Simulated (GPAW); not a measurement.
Ti3Sn:

```
Sn Ti
1.0
     4.15693    0.00000    0.00000
     0.00000    4.15693    0.00000
     0.00000    0.00000    4.15693
Sn Ti
1 3
Direct
  0.00000 0.00000 0.00000
  0.00000 0.50000 0.50000
  0.50000 0.00000 0.50000
  0.50000 0.50000 0.00000
```

Measurements of this composition are mostly on another form, of space group No. 194.

* Program: GPAW 26.7.0
* Task: single point
* Functional: PBEsol
* Potentials or basis: PAW data sets generated in the run's folder for this functional
* Cutoff: 600 eV
* Basis: pw
* k mesh: 7 × 7 × 7
* Occupations: fermi-dirac, width 0.05 eV
* Spin: no spin polarisation

On this cell: pressure -4.1 GPa; largest force zero by symmetry; band gap on the k mesh none (metal or under the smearing width).

The same run follows on a disturbed copy (atoms moved at random, drawn with an rms of 0.05 Å):

```
Sn Ti
1.0
     4.15693    0.00000    0.00000
     0.00000    4.15693    0.00000
     0.00000    0.00000    4.15693
Sn Ti
1 3
Cartesian
  -0.0113 -0.0067 -0.0508
  0.0218 2.0751 2.0980
  2.1145 0.0073 2.0657
  2.0834 2.1176 -0.0243
```

Question: What does the disturbed cell give?

Answer: The energy (extrapolated to zero smearing) moves by +7.1 meV/atom; pressure -3.9 GPa; largest force 0.552 eV/Å; band gap on the k mesh none (metal or under the smearing width).

Forces in eV/Å, atoms in the order of the input:
```
Sn   0.278  0.199  0.433
Ti  -0.046  0.104 -0.392
Ti  -0.268  0.008 -0.077
Ti   0.036 -0.311  0.035
```

Stress tensor (GPa, compression positive):
```
-3.92  0.02  0.08
 0.02 -3.86 -0.02
 0.08 -0.02 -3.87
```

Of two timed runs behind this (PBEsol single point; inputs of 4 atoms), the shorter needed 71 s of wall time and the longer 11 min, on one thread of Arm Neoverse N1. The hosts were shared with other jobs.
